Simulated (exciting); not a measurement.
# Te2Pd (Merenskyite) (P-3m1) in exciting: single point with PBE

Aim: the single point of Te2Pd (Merenskyite) with PBE.

Everything below comes from runs of exciting sodium. Logs are shortened: lines on timing, memory, paths and dates and some standing lists are left out, and cuts for length are marked.

### 1 The structure

Symmetry: P-3m1, No. 164, trigonal system. The conventional cell has a = 4.037 Å, b = 4.037 Å, c = 5.126 Å, α = 90.00°, β = 90.00°, γ = 120.00°. Te (site symmetry 3m) has 3 Pd at 2.66 Å as nearest neighbours. Pd (site symmetry -3m) has 6 Te at 2.66 Å as nearest neighbours.

### 2 Single point, PBE

Contents of input.xml:

```xml
<input>
  <title>Te2Pd</title>
  <structure speciespath="./" tshift="false">
    <crystal scale="1">
      <basevect>7.627879502052 0.000000000000 0.000000000000</basevect>
      <basevect>-3.813939751026 6.605937425829 0.000000000000</basevect>
      <basevect>0.000000000000 0.000000000000 9.687114060057</basevect>
    </crystal>
    <species speciesfile="Te.xml" rmt="2.3">
      <atom coord="0.666666666700 0.333333333300 0.750000000000"/>
      <atom coord="0.333333333300 0.666666666700 0.250000000000"/>
    </species>
    <species speciesfile="Pd.xml" rmt="2.3">
      <atom coord="0.000000000000 0.000000000000 0.000000000000"/>
    </species>
  </structure>
  <groundstate do="fromscratch" ngridk="8 8 5" rgkmax="9" gmaxvr="14" lmaxapw="10" lmaxmat="10" lmaxvr="8" xctype="GGA_PBE" stype="Gaussian" swidth="0.00040424" nempty="16" ValenceRelativity="iora*" epsengy="1e-05" epspot="1e-05" maxscl="60" tforce="true" outputlevel="normal"/>
</input>
```

Potentials or basis: all-electron LAPW+lo, shipped species files, valence relativity iora*.

Started as:

```bash
> OMP_NUM_THREADS=1 exciting_smp
```

INFO.OUT:

```text
================================================================================
EXCITING SODIUM started
[... 10 lines left out ...]

 Lattice vectors (cartesian) :
      7.6278795021      0.0000000000      0.0000000000
     -3.8139397510      6.6059374258      0.0000000000
      0.0000000000      0.0000000000      9.6871140601

 Reciprocal lattice vectors (cartesian) :
      0.8237132358      0.4755710584     -0.0000000000
      0.0000000000      0.9511421169      0.0000000000
      0.0000000000     -0.0000000000      0.6486127105

 Unit cell volume                           :     488.1268449934
 Brillouin zone volume                      :       0.5081675306

 Species :    1 (Te)
     parameters loaded from                 :    Te.xml
     name                                   :    tellurium
     nuclear charge                         :     -52.00000000
     electronic charge                      :      52.00000000
     atomic mass                            :  232600.57070000
     muffin-tin radius                      :       2.30000000
     # of radial points in muffin-tin       :     400

     atomic positions (lattice) :
       1 :   0.66666667  0.33333333  0.75000000
       2 :   0.33333333  0.66666667  0.25000000

 Species :    2 (Pd)
     parameters loaded from                 :    Pd.xml
     name                                   :    palladium
     nuclear charge                         :     -46.00000000
     electronic charge                      :      46.00000000
     atomic mass                            :  193991.79260000
     muffin-tin radius                      :       2.30000000
     # of radial points in muffin-tin       :     350

     atomic positions (lattice) :
       1 :   0.00000000  0.00000000  0.00000000

 Total number of atoms per unit cell        :       3

 Spin treatment                             :    spin-unpolarised

 Number of Bravais lattice symmetries       :      24
 Number of crystal symmetries               :      12

 k-point grid                               :       8    8    5
 Total number of k-points                   :      40
 k-point set is reduced with crystal symmetries

 R^MT_min * |G+k|_max (rgkmax)              :       9.00000000
 Species with R^MT_min                      :       1 (Te)
 Maximum |G+k| for APW functions            :       3.91304348
 Maximum |G| for potential and density      :      14.00000000

 G-vector grid sizes                        :      36    36    45
 Total number of G-vectors                  :   22567

 Maximum angular momentum used for
     APW functions                          :      10
     computing H and O matrix elements      :      10
     potential and density                  :       8
     inner part of muffin-tin               :       2

 Total nuclear charge                       :    -150.00000000
 Total electronic charge                    :     150.00000000
 Total core charge                          :     100.00000000
 Total valence charge                       :      50.00000000

 Number of empty states                     :      16
 Total number of valence states             :      42

 Maximum Hamiltonian size                   :     545
 Maximum number of plane-waves              :     504
 Total number of local-orbitals             :      41

 Exchange-correlation type                  :      20
     Perdew-Burke-Ernzerhof, Phys. Rev. Lett. 77, 3865 (1996)
     Generalised gradient approximation (GGA)

 Smearing scheme                            :    Gaussian
 Smearing width                             :       0.00040424

 Using multisecant Broyden potential mixing
[... 16 lines left out ...]
+ SCF iteration number :    1                                                  +
++++++++++++++++++++++++++++++++++++++++++++++++++++++++++++++++++++++++++++++++
 Total energy                               :    -18609.33727147
 _______________________________________________________________
 Fermi energy                               :         0.34182119
 Kinetic energy                             :     19667.27890264
 Coulomb energy                             :    -37780.92848437
 Exchange energy                            :      -487.57416766
 Correlation energy                         :        -8.11352207

 DOS at Fermi energy (states/Ha/cell)       :        40.22592850

 Electron charges :
     core                                   :       100.00000000
     core leakage                           :         0.00425535
     valence                                :        50.00000000
     interstitial                           :         8.33543378
     charge in muffin-tin spheres :
                  atom     1    Te          :        49.27577639
                  atom     2    Te          :        49.27577639
                  atom     3    Pd          :        43.11301345
     total charge in muffin-tins            :       141.66456622
     total charge                           :       150.00000000

++++++++++++++++++++++++++++++++++++++++++++++++++++++++++++++++++++++++++++++++
+ SCF iteration number :    2                                                  +
++++++++++++++++++++++++++++++++++++++++++++++++++++++++++++++++++++++++++++++++
 Total energy                               :    -18653.88552568
 _______________________________________________________________
 Fermi energy                               :         0.29738166
 Kinetic energy                             :     19639.43587363
 Coulomb energy                             :    -37796.29047462
 Exchange energy                            :      -488.90231243
 Correlation energy                         :        -8.12861226
[... 421 lines left out ...]
 DOS at Fermi energy (states/Ha/cell)       :       136.96491244

 Electron charges :
     core                                   :       100.00000000
     core leakage                           :         0.00423102
     valence                                :        50.00000000
     interstitial                           :         7.63189661
     charge in muffin-tin spheres :
                  atom     1    Te          :        48.99461747
                  atom     2    Te          :        48.99461747
                  atom     3    Pd          :        44.37886845
     total charge in muffin-tins            :       142.36810339
     total charge                           :       150.00000000

 RMS change in effective potential (target) :  0.113514E-08  ( 0.100000E-04)
 Absolute change in total energy   (target) :  0.105781E-05  ( 0.100000E-04)
 Charge distance                   (target) :  0.414527E-09  ( 0.100000E-04)
 Abs. change in max-nonIBS-force   (target) :  0.115128E-06  ( 0.500000E-04)

++++++++++++++++++++++++++++++++++++++++++++++++++++++++++++++++++++++++++++++++
| Convergency criteria checked for the last 2 iterations                       +
| Convergence targets achieved. Performing final SCF iteration                 +
++++++++++++++++++++++++++++++++++++++++++++++++++++++++++++++++++++++++++++++++
 Total energy                               :    -18640.89732565
 _______________________________________________________________
 Fermi energy                               :         0.29818088
 Kinetic energy                             :     19646.30438387
 Coulomb energy                             :    -37790.58217024
 Exchange energy                            :      -488.49676911
 Correlation energy                         :        -8.12277017

 DOS at Fermi energy (states/Ha/cell)       :       136.96491184

 Electron charges :
     core                                   :       100.00000000
     core leakage                           :         0.00423102
     valence                                :        50.00000000
     interstitial                           :         7.63189660
     charge in muffin-tin spheres :
                  atom     1    Te          :        48.99461747
                  atom     2    Te          :        48.99461747
                  atom     3    Pd          :        44.37886845
     total charge in muffin-tins            :       142.36810340
     total charge                           :       150.00000000

++++++++++++++++++++++++++++++++++++++++++++++++++++++++++++++++++++++++++++++++
+ Self-consistent loop stopped                                                 +
++++++++++++++++++++++++++++++++++++++++++++++++++++++++++++++++++++++++++++++++
 STATE.OUT is written

--------------------------------------------------------------------------------
- Writing atomic positions and forces                                          -
--------------------------------------------------------------------------------

 Atomic positions (lattice) :
 atom     1  Te  :     0.66666667    0.33333333    0.75000000
 atom     2  Te  :     0.33333333    0.66666667    0.25000000
 atom     3  Pd  :     0.00000000    0.00000000    0.00000000

 Total atomic forces including IBS (cartesian) :
 atom     1  Te  :    -0.00000000   -0.00000000   -0.01846631
 atom     2  Te  :    -0.00000000    0.00000000    0.01846631
 atom     3  Pd  :     0.00000000   -0.00000000    0.00000000

 Atomic force components including IBS (cartesian) :
 atom     1  Te  :     0.00000000    0.00000000   -0.42282253   HF force
                 :     0.00000000    0.00000000    0.56116623   core correction
                 :    -0.00000000   -0.00000000   -0.15681001   IBS correction
 atom     2  Te  :    -0.00000000    0.00000000    0.42282253   HF force
                 :    -0.00000000   -0.00000000   -0.56116623   core correction
                 :     0.00000000    0.00000000    0.15681001   IBS correction
 atom     3  Pd  :     0.00000000    0.00000000   -0.00000000   HF force
                 :     0.00000000    0.00000000    0.00000000   core correction
                 :    -0.00000000    0.00000000    0.00000000   IBS correction

********************************************************************************
* Groundstate module stopped                                                   *
********************************************************************************

--------------------------------------------------------------------------------
- CAUTION! Warnings have been written in file WARNING.OUT !                    -
--------------------------------------------------------------------------------
================================================================================
| EXCITING SODIUM stopped                                                      =
================================================================================
```

Run time: 4.1 min. Hardware: 1 thread of Intel Xeon Platinum 8375C at 2.90GHz (Ice Lake), shared host; peak memory 0.18 GiB.

Results:

```
Free energy                                       : -507244.6574 eV
Largest force                                     : 0.950 eV/Å
Band gap on the k mesh                            : none (metal or under the smearing width)
All electrons inside the program's atomic spheres : Te 48.99; Pd 44.38 (radii Te 2.3, Pd 2.3 bohr)
```

Forces in eV/Å, atoms in the order of the input:
```
Te   0.000  0.000 -0.950
Te   0.000  0.000  0.950
Pd   0.000  0.000  0.000
```

Caveat: the cell's inner coordinates are idealised or old, which leaves forces on the atoms.
